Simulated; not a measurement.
Runs of the program on ScB2. Symmetry: P6/mmm, No. 191, hexagonal system. The conventional cell has a = 3.150 Å, b = 3.150 Å, c = 3.520 Å, α = 90.00°, β = 90.00°, γ = 120.00°. Sc (site symmetry 6/mmm) has 12 B at 2.53 Å as nearest neighbours. B (site symmetry -6m2) has 3 B at 1.82 Å as nearest neighbours.

```csv
share of exact exchange,gap on the mesh (eV),pressure (GPa)
0,none,-0.9
0.5,none,(a)
0.15,none,-1.9
0.1,none,-1.6
```

Alike in all rows: task single point; level r2SCAN0 form with a typed share of exact exchange; potentials or basis built-in PAW; no spin polarisation; cell as given; k mesh 6 × 6 × 4; cutoff (eV) 500; smearing fermi-dirac 0.05 eV; the mesh is coarse, so values aren't converged.

**Question.** Estimate the missing entries.

**Answer.** (a) -3.3.

Caveats: all runs use coarse meshes; the PAW data sets come from PBE, with cores solved anew for the run's functional, which leaves a small shift of forces and pressure; the thresholds are loose for stress (some runs).

A gap of «none» marks a metal or a gap under the smearing width.

Timing: 4 timed runs behind this (inputs of 3 atoms) needed 0.69 to 21 s of wall time each, on 2 threads of Intel Xeon 6975P-C (Granite Rapids). The hosts were shared, so the times are rough. The program was a development build.
